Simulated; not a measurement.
The system is ZrPRu.

```
Ru Zr P
1.0
     6.45438    0.00000    0.00000
    -3.22719    5.58966    0.00000
     0.00000    0.00000    3.80105
Ru Zr P
3 3 3
Direct
  0.00000 0.24439 0.50000
  0.24439 0.00000 0.50000
  0.75561 0.75561 0.50000
  0.00000 0.58407 0.00000
  0.58407 0.00000 0.00000
  0.41593 0.41593 0.00000
  0.00000 0.00000 0.00000
  0.33333 0.66667 0.50000
  0.66667 0.33333 0.50000
```

The cell is a database's computed one.

Base run:

```yaml
Program: an electronic-structure code
Functional: r2SCAN
Potentials_or_basis: built-in PAW
Cutoff: 500 eV
Density_cutoff: 2000 eV
k_mesh: 5 × 5 × 7
Occupations: fermi-dirac, width 0.05 eV
Spin: no spin polarisation
```

Its results: band gap on the k mesh none (metal or under the smearing width); pressure -0.2 GPa; largest force 0.047 eV/Å.

Problem. The run is repeated on the same cell with these changes: functional from r2SCAN to LDA; cutoff from 500 eV to 420 eV; density cutoff from 2000 eV to 1680 eV. What comes out?

Solution. Band gap on the k mesh none (metal or under the smearing width); pressure -8.6 GPa; largest force 0.100 eV/Å.

Caveats: the PAW data sets come from PBE, with cores solved anew for the run's functional, which leaves a small shift of forces and pressure.

Not every run made on this cell is shown here.

Wall time of the runs with 9 atoms in the input: LDA band structure, 40 s; r2SCAN band structure, 80 s. They ran on 4 threads of Intel Xeon at 2.5 GHz (Skylake/Cascade Lake). Launch command: `dft run input.yaml --threads 4 --pin off --max-ram 11264MiB --backend cpu --events-out ev --progress --plain --runs-dir out`. This isn't a like-for-like benchmark. The hosts were shared, and the program was a development build.
